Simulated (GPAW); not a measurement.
Crystal: ZrS.

```
CELL_PARAMETERS angstrom
0.00000 2.62500 2.62500
2.62500 0.00000 2.62500
2.62500 2.62500 0.00000
ATOMIC_POSITIONS crystal
Zr 0.00000 0.00000 0.00000
S 0.50000 0.50000 0.50000
```

- Program: GPAW 26.7.0
- Task: relaxation of cell and atoms
- Functional: PBEsol
- Dispersion: D3
- Potentials or basis: PAW data sets generated in the run's folder for this functional
- Cutoff: 600 eV
- Basis: pw
- k mesh: 9 × 9 × 9
- Occupations: fermi-dirac, width 0.05 eV
- Spin: no spin polarisation

At the start: pressure -9.2 GPa; volume 18.09 Å³/atom.

Task: How do energy, volume and symmetry change on relaxing?

Result: Over 4 steps the energy falls by 36.0 meV/atom and the volume is 16.89 Å³/atom (-6.6 %); space group Fm-3m (No. 225, to 0.05 Å).

The path:
```tsv
step	energy change (eV)	largest force (eV/Å)	pressure (GPa)	volume (Å³)
1	0.0000	0.0000	-9.19	36.18
2	-0.0388	0.0000	-6.54	35.38
3	-0.0716	0.0000	0.68	33.63
4	-0.0720	0.0000	-0.04	33.78
```

Final structure:
```cif
data_structure
_symmetry_space_group_name_H-M 'P 1'
_symmetry_Int_Tables_number 1
_cell_length_a 3.6286
_cell_length_b 3.6286
_cell_length_c 3.6286
_cell_angle_alpha 60.000
_cell_angle_beta 60.000
_cell_angle_gamma 60.000
_cell_volume 33.78
loop_
_atom_site_label
_atom_site_type_symbol
_atom_site_fract_x
_atom_site_fract_y
_atom_site_fract_z
_atom_site_occupancy
Zr1 Zr 0.00000 0.00000 0.00000 1
S1 S 0.50000 0.50000 0.50000 1
```

Caveat: the real-space grid changes only in steps as the cell moves; pairwise dispersion overbinds metals, which lowers pressure and volume.

Run time: the PBEsol+D3 cell relaxation behind this (2 atoms in its input) took 62 s of wall time on one thread of Arm Neoverse V2. The host was shared, so the time is rough.
